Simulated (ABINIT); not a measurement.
# Nb (Im-3m) in ABINIT: notebook, part 2 of 2

ABINIT 10.8.3 (patched build). Earlier steps stand in the parts before.

### Step 4. Equation of state, PBE

run.abi reads:

```
ndtset 7
getwfk -1
scalecart1 3*0.9795861087
scalecart2 3*0.9864848297
scalecart3 3*0.9932883884
scalecart4 3*1.0000000000
scalecart5 3*1.0066227096
scalecart6 3*1.0131594038
scalecart7 3*1.0196128224

pp_dirpath "./"
pseudos "Nb.GGA_PBE-JTH.xml"

acell 3*1.0
rprim
    -3.1444097851     3.1444097851     3.1444097851
     3.1444097851    -3.1444097851     3.1444097851
     3.1444097851     3.1444097851    -3.1444097851
ntypat 1
znucl 41
natom 1
typat 1
xred
     0.0000000000     0.0000000000     0.0000000000

ecut 653.073270 eV
pawecutdg 46.0

kptopt 1
ngkpt 11 11 11
nshiftk 1
shiftk 0.0 0.0 0.0

ixc 11

nband 11
occopt 3
tsmear 0.00183747

nstep 100
tolvrs 1.0e-9

iomode 3
prtwf 1
prtden 0
prteig 0
prtebands 0
enunit 2
```

Potentials or basis: JTH PAW PBE v2.0.

Command:

```
> abinit run.abi > log 2>&1
```

run.abo:

```text
.Version 10.8.3 of ABINIT
 DATASET    1 : space group Im -3 m (#229); Bravais cI (body-center cubic)
================================================================================
 Values of the parameters that define the memory need for DATASET  1.
     intxc =       0    ionmov =       0      iscf =      17    lmnmax =      18
     lnmax =       6     mgfft =      24  mpssoang =       3    mqgrid =    3001
     natom =       1  nloc_mem =       2    nspden =       1   nspinor =       1
    nsppol =       1      nsym =      48    n1xccc =       1    ntypat =       1
    occopt =       3   xclevel =       2
       mpw =         682          nfft =       13824          nkpt =          56
 PAW method is used; the additional fine FFT grid is defined by:
   mgfftf=        36    nfftf =     46656
================================================================================
================================================================================
[... 71 lines left out ...]
 DATASET    7 : space group Im -3 m (#229); Bravais cI (body-center cubic)
================================================================================
 Values of the parameters that define the memory need for DATASET  7.
     intxc =       0    ionmov =       0      iscf =      17    lmnmax =      18
     lnmax =       6     mgfft =      27  mpssoang =       3    mqgrid =    3001
     natom =       1  nloc_mem =       2    nspden =       1   nspinor =       1
    nsppol =       1      nsym =      48    n1xccc =       1    ntypat =       1
    occopt =       3   xclevel =       2
       mpw =         748          nfft =       19683          nkpt =          56
 PAW method is used; the additional fine FFT grid is defined by:
   mgfftf=        36    nfftf =     46656
================================================================================
================================================================================

--------------------------------------------------------------------------------
------------- Echo of variables that govern the present computation ------------
--------------------------------------------------------------------------------
 -outvars: echo values of preprocessed input variables --------
            acell      1.0000000000E+00  1.0000000000E+00  1.0000000000E+00 Bohr
              amu      9.29063800E+01
             ecut      2.40000000E+01 Hartree
           enunit           2
           getwfk          -1
                       outvar_i_n : Printing only first  50 k-points.
              ixc          11
           jdtset        1    2    3    4    5    6    7
                       outvar_i_n : Printing only first  50 k-points.
         kptrlatt       11    0    0      0   11    0      0    0   11
          kptrlen1     5.86860757E+01
          kptrlen2     5.90993715E+01
          kptrlen3     5.95069663E+01
          kptrlen4     5.99090526E+01
          kptrlen5     6.03058128E+01
          kptrlen6     6.06974200E+01
          kptrlen7     6.10840382E+01
            natom           1
            nband          11
           ndtset           7
            ngfft1         24      24      24
            ngfft2         24      24      24
            ngfft3         24      24      24
            ngfft4         27      27      27
            ngfft5         27      27      27
            ngfft6         27      27      27
            ngfft7         27      27      27
          ngfftdg          36      36      36
             nkpt          56
            nstep         100
             nsym          48
           ntypat           1
                       prtocc : prtvol=0, do not print more k-points.
           occopt           3
        pawecutdg      4.60000000E+01 Hartree
         pawxcdev           0
           prtden           0
        prtebands           0
           prteig           0
            rprim1    -3.0802201455E+00  3.0802201455E+00  3.0802201455E+00
                       3.0802201455E+00 -3.0802201455E+00  3.0802201455E+00
                       3.0802201455E+00  3.0802201455E+00 -3.0802201455E+00
            rprim2    -3.1019125514E+00  3.1019125514E+00  3.1019125514E+00
                       3.1019125514E+00 -3.1019125514E+00  3.1019125514E+00
                       3.1019125514E+00  3.1019125514E+00 -3.1019125514E+00
            rprim3    -3.1233057279E+00  3.1233057279E+00  3.1233057279E+00
                       3.1233057279E+00 -3.1233057279E+00  3.1233057279E+00
                       3.1233057279E+00  3.1233057279E+00 -3.1233057279E+00
            rprim4    -3.1444097851E+00  3.1444097851E+00  3.1444097851E+00
                       3.1444097851E+00 -3.1444097851E+00  3.1444097851E+00
                       3.1444097851E+00  3.1444097851E+00 -3.1444097851E+00
            rprim5    -3.1652342980E+00  3.1652342980E+00  3.1652342980E+00
                       3.1652342980E+00 -3.1652342980E+00  3.1652342980E+00
                       3.1652342980E+00  3.1652342980E+00 -3.1652342980E+00
            rprim6    -3.1857883432E+00  3.1857883432E+00  3.1857883432E+00
                       3.1857883432E+00 -3.1857883432E+00  3.1857883432E+00
                       3.1857883432E+00  3.1857883432E+00 -3.1857883432E+00
            rprim7    -3.2060805358E+00  3.2060805358E+00  3.2060805358E+00
                       3.2060805358E+00 -3.2060805358E+00  3.2060805358E+00
                       3.2060805358E+00  3.2060805358E+00 -3.2060805358E+00
          spgroup         229
           tolvrs      1.00000000E-09
           tsmear      1.83747000E-03 Hartree
            typat      1
           useylm           1
                       outvars : Printing only first  50 k-points.
            znucl       41.00000

================================================================================

 chkinp: Checking input parameters for consistency, jdtset=   1.

 chkinp: Checking input parameters for consistency, jdtset=   2.
[... 40 lines left out ...]
 getcut: wavevector=  0.0000  0.0000  0.0000  ngfft=  36  36  36
         ecut(hartree)=     46.000   => boxcut(ratio)=   2.21012

 getcut : COMMENT -
  Note that boxcut > 2.2 ; recall that boxcut=Gcut(box)/Gcut(sphere) = 2
  is sufficient for exact treatment of convolution.
  Such a large boxcut is a waste : you could raise ecut
  e.g. ecut=   56.173307 Hartrees makes boxcut=2

--- Pseudopotential description ------------------------------------------------
- pspini: atom type   1  psp file is ./Nb.GGA_PBE-JTH.xml
 Pseudopotential format is: paw10
 basis_size (lnmax)=  6 (lmn_size= 18), orbitals=   0   0   1   1   2   2
 Spheres core radius: rc_sph= 2.22094190
 Shapefunction is BESSEL type: shapef(r,l)=aa(1,l)*jl(q(1,l)*r)+aa(2,l)*jl(q(2,l)*r)
 Radius for shape functions =  1.90969629
 Compensation charge density is not taken into account in XC energy/potential

   2.03574856E+02                                ecore*ucvol(ha*bohr**3)
--------------------------------------------------------------------------------

[... 1226 lines left out ...]
-Cartesian components of stress tensor (GPa)         [Pressure= -1.1017E+01 GPa]
- sigma(1 1)=  1.10171676E+01  sigma(3 2)=  0.00000000E+00
- sigma(2 2)=  1.10171676E+01  sigma(3 1)=  0.00000000E+00
- sigma(3 3)=  1.10171676E+01  sigma(2 1)=  0.00000000E+00

== END DATASET(S) ==============================================================
================================================================================

 -outvars: echo values of variables after computation  --------
            acell      1.0000000000E+00  1.0000000000E+00  1.0000000000E+00 Bohr
           etotal1    -5.7530302282E+01
           etotal2    -5.7530903341E+01
           etotal3    -5.7531173631E+01
           etotal4    -5.7531140059E+01
           etotal5    -5.7530826270E+01
           etotal6    -5.7530257528E+01
           etotal7    -5.7529456790E+01
            fcart1    -0.0000000000E+00 -0.0000000000E+00 -0.0000000000E+00
            fcart2    -0.0000000000E+00 -0.0000000000E+00 -0.0000000000E+00
            fcart3    -0.0000000000E+00 -0.0000000000E+00 -0.0000000000E+00
            fcart4    -0.0000000000E+00 -0.0000000000E+00 -0.0000000000E+00
            fcart5    -0.0000000000E+00 -0.0000000000E+00 -0.0000000000E+00
            fcart6    -0.0000000000E+00 -0.0000000000E+00 -0.0000000000E+00
            fcart7    -0.0000000000E+00 -0.0000000000E+00 -0.0000000000E+00
            rprim1    -3.0802201455E+00  3.0802201455E+00  3.0802201455E+00
                       3.0802201455E+00 -3.0802201455E+00  3.0802201455E+00
                       3.0802201455E+00  3.0802201455E+00 -3.0802201455E+00
[... 17 lines left out ...]
                       3.2060805358E+00  3.2060805358E+00 -3.2060805358E+00
           strten1    -3.0177389131E-04 -3.0177389131E-04 -3.0177389131E-04
                       0.0000000000E+00  0.0000000000E+00  0.0000000000E+00
           strten2    -1.6369362530E-04 -1.6369362530E-04 -1.6369362530E-04
                       0.0000000000E+00  0.0000000000E+00  0.0000000000E+00
           strten3    -3.6320612645E-05 -3.6320612645E-05 -3.6320612645E-05
                       0.0000000000E+00  0.0000000000E+00  0.0000000000E+00
           strten4     8.0854650940E-05  8.0854650940E-05  8.0854650940E-05
                       0.0000000000E+00  0.0000000000E+00  0.0000000000E+00
           strten5     1.8816472435E-04  1.8816472435E-04  1.8816472435E-04
                       0.0000000000E+00  0.0000000000E+00  0.0000000000E+00
           strten6     2.8587299265E-04  2.8587299265E-04  2.8587299265E-04
                       0.0000000000E+00  0.0000000000E+00  0.0000000000E+00
           strten7     3.7446591686E-04  3.7446591686E-04  3.7446591686E-04
                       0.0000000000E+00  0.0000000000E+00  0.0000000000E+00
 Calculation completed.
```

What came out:

| Item | Value |
| --- | --- |
| Equilibrium volume | 18.20 Å³/atom |
| Bulk modulus | 172 GPa |
| Pressure derivative of the bulk modulus | 3.3 |

Energy against volume, from the lowest point:
```tsv
volume (Å³/atom)	energy (meV/atom)
17.322	23.71
17.691	7.35
18.060	0.00
18.428	0.91
18.797	9.45
19.165	24.93
19.534	46.72
```

Caveat: pressures at fixed basis lie under the slope of the energies.

### Step 5. Equation of state, LDA

run.abi reads:

```
# Datasets: one volume each
ndtset 7
getwfk -1
scalecart1 3*0.9795861087
scalecart2 3*0.9864848297
scalecart3 3*0.9932883884
scalecart4 3*1.0000000000
scalecart5 3*1.0066227096
scalecart6 3*1.0131594038
scalecart7 3*1.0196128224

# Pseudopotentials
pp_dirpath "./"
pseudos "Nb.hgh"

# Structure
acell 2.8820459413 2.8820459413 2.8820459413 Angstrom
rprim
    -0.5773502692     0.5773502692     0.5773502692
     0.5773502692    -0.5773502692     0.5773502692
     0.5773502692     0.5773502692    -0.5773502692
ntypat 1
znucl 41
natom 1
typat 1
xred
     0.0000000000     0.0000000000     0.0000000000

# Plane-wave basis
ecut 16.0

# k points
kptopt 1
ngkpt 11 11 11
nshiftk 1
shiftk 0.0 0.0 0.0

# Exchange and correlation
ixc 7

# Bands and occupations
nband 7
occopt 3
tsmear 0.00183747

# SCF cycle
nstep 100
tolvrs 1.0e-10

# Output
iomode 3
prtwf 1
prtden 0
prteig 0
prtebands 0
```

Potentials or basis: HGH LDA.

Command:

```
> abinit run.abi > log 2>&1
```

Results (log left out):

- Equilibrium volume: 17.07 Å³/atom (rough: see the caveat)
- Bulk modulus: 182 GPa (rough)

Energy against volume, from the lowest point:
```tsv
volume (Å³/atom)	energy (meV/atom)
17.322	0.00
17.691	10.18
18.060	28.06
18.428	52.96
18.797	84.20
19.165	121.28
19.534	163.63
```

Caveat: the cutoff is too short for stress, so the log's stress isn't used; pressures at fixed basis lie under the slope of the energies; the minimum lies near or beyond the end of the volumes run; HGH potentials are hard and often keep d shells in the core, so these values are rough.

### Step 6. Equation of state, PBEsol

run.abi reads:

```
# Datasets: one volume each
ndtset 7
getwfk -1
scalecart1 3*0.9795861087
scalecart2 3*0.9864848297
scalecart3 3*0.9932883884
scalecart4 3*1.0000000000
scalecart5 3*1.0066227096
scalecart6 3*1.0131594038
scalecart7 3*1.0196128224

# Pseudopotentials
pp_dirpath "./"
pseudos "Nb.GGA_PBE-JTH.xml"

# Structure
acell 3*1.0 Angstrom
rprim
    -1.6639500000     1.6639500000     1.6639500000
     1.6639500000    -1.6639500000     1.6639500000
     1.6639500000     1.6639500000    -1.6639500000
ntypat 1
znucl 41
natom 1
typat 1
xred
     0.0000000000     0.0000000000     0.0000000000

# Plane-wave basis
ecut 435.382180 eV
pawecutdg 32.0

# k points
kptopt 1
ngkpt 11 11 11
nshiftk 1
shiftk 0.0 0.0 0.0

# Exchange and correlation
ixc -116133

# Bands and occupations
nband 11
occopt 3
tsmear 0.05 eV

# SCF cycle
nstep 100
tolvrs 1.0e-9

# Output
iomode 3
prtwf 1
prtden 0
prteig 0
prtebands 0
enunit 1
```

Potentials or basis: JTH PAW PBE v2.0.

Command:

```
> abinit run.abi > log 2>&1
```

It converged, with:

| Quantity | Value |
| --- | --- |
| Equilibrium volume | 17.59 Å³/atom |
| Bulk modulus | 181 GPa |
| Pressure derivative of the bulk modulus | 3.2 |

Energy against volume, from the lowest point:
```
volume (Å³/atom)  energy (meV/atom)
          17.322               2.13
          17.691               0.00
          18.060               6.38
          18.428              20.53
          18.797              41.84
          19.165              69.75
          19.534             103.57
```

Caveat: pressures at fixed basis lie under the slope of the energies; the PAW data sets were made with another functional, which shifts forces and pressure a little.

### Step 7. Summary

| task | level | potentials or basis | spin | cutoff (eV) | fine-grid cutoff | dispersion computed by | V0 of scaled cells (Å³/atom) | B0 (GPa) |
| --- | --- | --- | --- | --- | --- | --- | --- | --- |
| band structure | LDA | JTH PAW LDA v2.0 | SOC, no magnetisation | 408 | 816.342 eV | - | - | - |
| equation of state | revPBE+D4 | JTH PAW PBE v2.0 | off | 435 | 870.764 eV | dftd4 4.3.1 | 17.96 | 173 |
| equation of state | PBE | JTH PAW PBE v2.0 | off | 653 | 1251.72 eV | - | 18.20 | 172 |
| equation of state | PBEsol | JTH PAW PBE v2.0 | off | 435 | 870.764 eV | - | 17.59 | 181 |

Alike in all rows: cell as given; k mesh 11 × 11 × 11; smearing fermi-dirac 0.05 eV.

Caveats: pressures at fixed basis lie under the slope of the energies (some runs); the PAW data sets were made with another functional, which shifts forces and pressure a little (some runs).

Absolute energies hang on the potentials; compare differences alone.

### Step 8. How close it comes

Step 3. A measured bulk modulus of Nb is 169 GPa (quoted in “Pressure effects on the electronic structure and superconductivity of (TaNb)0.67(HfZrTi)0.33 high entropy alloy”, 2019, arxiv:1910.08312); the calculated 173 GPa misses it by +2.2 %. The fit is for a static lattice scaled at fixed shape and fixed fractional positions.

Step 4. A measured bulk modulus of Nb is 169 GPa (quoted in “Pressure effects on the electronic structure and superconductivity of (TaNb)0.67(HfZrTi)0.33 high entropy alloy”, 2019, arxiv:1910.08312); the calculated 172 GPa misses it by +1.6 %. The fit is for a static lattice scaled at fixed shape and fixed fractional positions.

Step 6. A measured bulk modulus of Nb is 169 GPa (quoted in “Pressure effects on the electronic structure and superconductivity of (TaNb)0.67(HfZrTi)0.33 high entropy alloy”, 2019, arxiv:1910.08312); the calculated 181 GPa misses it by +6.9 %. The fit is for a static lattice scaled at fixed shape and fixed fractional positions.
